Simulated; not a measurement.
## In2Pt: stiffness from a series of strains

```xyz
3
Lattice="0.0000 3.1820 3.1820 3.1820 0.0000 3.1820 3.1820 3.1820 0.0000" Properties=species:S:1:pos:R:3 pbc="T T T"
In    1.5910    1.5910    1.5910
In    4.7730    4.7730    4.7730
Pt    0.0000    0.0000    0.0000
```

Atom numbers follow the list: In1, In2, Pt3.

The cell is COD entry 9009697, as deposited and not checked against the literature; nothing was relaxed.

No spin–orbit coupling, which matters for the heavy atoms here.

Level of theory: DFT, PBEsol, all-electron LAPW, scalar-relativistic.

The runs use a Γ-centred 11×11×11 k mesh, Fermi–Dirac smearing of 0.08 eV, basis error target 1 meV/atom, no spin polarisation.

The strain is applied along the Cartesian axes of the cell as listed (γ is the engineering shear, twice εxy = εyz = εzx). Fractional coordinates are held (clamped ions).

σ is the change of stress from the unstrained cell, whose pressure is 0.51 GPa (positive in compression); in σ tension is positive, so slopes are stress–strain coefficients at that pressure. In a metal the k mesh adds noise.

Only quantities that a quadratic follows smoothly over the whole series are listed; rougher ones are left out.

| γ | σxy (GPa) |
| --- | --- |
| -0.0200 | -1.39 |
| -0.0100 | -0.66 |
| 0.0000 | 0.00 |
| 0.0200 | 1.17 |

Question: Fit the series and read off the stiffness at zero strain.

Answer: Least-squares fits y = p0 + p1 x + p2 x² to the rows give σxy (GPa): p1 = 63.9, p2 = -280. So C44 (clamped ions) = 64 GPa.

Question: One run, at γ = 0.0100, is withheld. Predict its row.

Answer: The fits give 0.61; the run gave 0.61.

Cost: 5 timed runs behind this (inputs of 3 atoms) needed 41 s to 2.3 min of wall time each (median 2.3 min), on one thread of Arm Neoverse V1 or Intel Xeon 6975P-C (Granite Rapids). Launch command: `dft run input.yaml --threads 1 --pin off --max-ram 4096MiB --backend cpu --events-out ev --progress --plain --runs-dir out`. The hosts were shared with other jobs. The program was a development build.
